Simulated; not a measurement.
**NaBi: distorted cells**

These are results of DFT PBE, scalar-relativistic, plane waves, PAW, not measurements.

Settings: cutoff 420 eV, Γ-centred mesh 12×12×10 on the computed 2-atom cell, Gaussian smearing of 0.10 eV; no spin polarisation.

Reference cell:

```yaml
crystal:
  lattice:
    - [3.40520, 0.00000, 0.00000]
    - [0.00000, 3.40520, 0.00000]
    - [0.00000, 0.00000, 4.86714]
  atoms:
    - { symbol: Na, position: [0.50000, 0.50000, 0.50000] }
    - { symbol: Bi, position: [0.00000, 0.00000, 0.00000] }
```

Each variant moves atoms of this cell by the vectors given, if any (Å), and then applies a symmetric strain (tensor components, Cartesian axes). The reference cell isn't relaxed at this level. Energies are per atom at zero smearing, counted from the lowest variant. Pressure is positive in compression.

1. strain (xx yy zz yz xz xy, %) -0.38 -0.38 -6.38 0.00 0.00 0.00
2. strain (xx yy zz yz xz xy, %) 2.03 2.03 0.53 0.00 0.00 0.00
3. strain (xx yy zz yz xz xy, %) -0.72 -0.72 5.28 0.00 0.00 0.00
4. strain (xx yy zz yz xz xy, %) 2.44 2.44 -0.56 0.00 0.00 0.00
5. strain (xx yy zz yz xz xy, %) 2.62 2.62 5.62 0.00 0.00 0.00

(1) Order the variants by energy, lowest first.

(2) Order them by pressure, highest first.

Spin–orbit coupling is left out, which can shift energies with elements as heavy as these.

Answers

(1) 2 (0.0 meV/atom), 4 (2.1 meV/atom), 3 (2.6 meV/atom), 5 (12.1 meV/atom), 1 (34.2 meV/atom). Neighbours within 1 meV/atom are level.

(2) 1 (3.46 GPa), 3 (0.02 GPa), 4 (-0.53 GPa), 2 (-0.57 GPa), 5 (-1.89 GPa).

Timing: 5 timed runs behind this (PBE single point; inputs of 2 atoms) took 14 to 20 s of wall time each (median 18 s), on one thread (processor not recorded). Launch command: `dft run input.yaml --threads 1 --pin off --max-ram 1331MiB --backend cpu --events-out ev --progress --plain --runs-dir out`. The program was a development build.
